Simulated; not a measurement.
This session for an equation of state with a fit of BN, space group F-43m with the program's Python interface holds a mistake.

Run as a notebook:

In [1]:
```python
import dft as az
from ase.eos import EquationOfState
from ase.units import GPa
import numpy as np
```

In [2]:
```python
VECTORS = np.array([
    [0.0, 1.8075, 1.8075],
    [1.8075, 0.0, 1.8075],
    [1.8075, 1.8075, 0.0],
])
SITES = [
    ("B", (0.0, 0.0, 0.0)),
    ("N", (0.25, 0.25, 0.25)),
]
```

In [3]:
```python
def on_lattice(cell):
    crystal = az.Crystal(lattice=az.Lattice.of(cell))
    for symbol, position in SITES:
        crystal = crystal.atom(symbol, position)
    return crystal
```

In [4]:
```python
# scale the volume, keep shape and fractions
volumes, energies, pressures = [], [], []
for scale in np.linspace(0.88, 1.12, 7):
    cell = VECTORS * scale ** (1 / 3)
    calc = (
        on_lattice(cell).calculation()
        .functional("pbe")
        .occupations("Fixed")  # no smearing
        .basis(25)  # cutoff of the orbital basis
        .scf(max_iterations=85)
        .kpoints(10, 10, 10)
        .stress()
    )
    summary = calc.run().report
    volumes.append(abs(np.linalg.det(cell)) / len(SITES))
    energies.append(summary["free_energy_ev"] / len(SITES))
    pressures.append(np.trace(summary["stress_gpa"]) / 3)
    print(f"V = {volumes[-1]:8.4f} A^3/atom  F = {energies[-1]:.5f} eV/atom  P = {pressures[-1]:8.3f} GPa")
```
```text
Traceback (most recent call last):
  File "<cell 4>", line 14, in <module>
    summary = calc.run().report
              ~~~~~~~~^^
  ...
dft.RefusalError: inconsistent input (basis.ecutwfc, kpoints): the smallest per-k basis holds n_pw = 1 plane waves (k-point 0, counted from 0 among those solved) but the deck needs at least 5 band(s) per channel, and no run solves more bands than the smallest per-k basis has plane waves; raise basis.ecutwfc until the smallest per-k basis, which caps the automatic band count, holds at least 5 plane waves
```

What is wrong, and how is it mended?

The fault: a cutoff meant in rydberg is read as eV, so the basis is far too small. Mended:

```diff
--- before
+++ after
@@
         .occupations("Fixed")  # no smearing
-        .basis(25)  # cutoff of the orbital basis
+        .basis(420)  # cutoff of the orbital basis
         .scf(max_iterations=85)
```

Run as a notebook:

(earlier cells as before)

In [4]:
```python
# scale the volume, keep shape and fractions
volumes, energies, pressures = [], [], []
for scale in np.linspace(0.88, 1.12, 7):
    cell = VECTORS * scale ** (1 / 3)
    calc = (
        on_lattice(cell).calculation()
        .functional("pbe")
        .occupations("Fixed")  # no smearing
        .basis(420)  # cutoff of the orbital basis
        .scf(max_iterations=85)
        .kpoints(10, 10, 10)
        .stress()
    )
    summary = calc.run().report
    volumes.append(abs(np.linalg.det(cell)) / len(SITES))
    energies.append(summary["free_energy_ev"] / len(SITES))
    pressures.append(np.trace(summary["stress_gpa"]) / 3)
    print(f"V = {volumes[-1]:8.4f} A^3/atom  F = {energies[-1]:.5f} eV/atom  P = {pressures[-1]:8.3f} GPa")
```
```text
V =   5.1966 A^3/atom  F = -271.00054 eV/atom  P =   64.685 GPa
V =   5.4328 A^3/atom  F = -271.07724 eV/atom  P =   40.146 GPa
V =   5.6690 A^3/atom  F = -271.12094 eV/atom  P =   19.841 GPa
V =   5.9052 A^3/atom  F = -271.13740 eV/atom  P =    3.029 GPa
V =   6.1414 A^3/atom  F = -271.13130 eV/atom  P =  -10.940 GPa
V =   6.3776 A^3/atom  F = -271.10632 eV/atom  P =  -22.524 GPa
V =   6.6138 A^3/atom  F = -271.06586 eV/atom  P =  -32.155 GPa
```

In [5]:
```python
eos = EquationOfState(volumes, energies, eos="murnaghan")
v0, e0, bulk = eos.fit()
print(f"V0 = {v0:.4f} A^3/atom, E0 = {e0:.5f} eV/atom, B = {bulk / GPa:.1f} GPa")
```
```text
V0 = 5.9532 A^3/atom, E0 = -271.13781 eV/atom, B = 369.4 GPa
```

Caveats:
- Absolute energies stand on the zero of these potentials, so only differences at equal settings mean something.
- Pressure is positive in compression.
- The structure is a deposited one; some such entries were measured under pressure or heat, so a shift against it needn't be the functional's error alone.
- It ran for 4.2 s on 1 thread of Arm Neoverse V2 (shared host), peak memory 0.32 GiB.
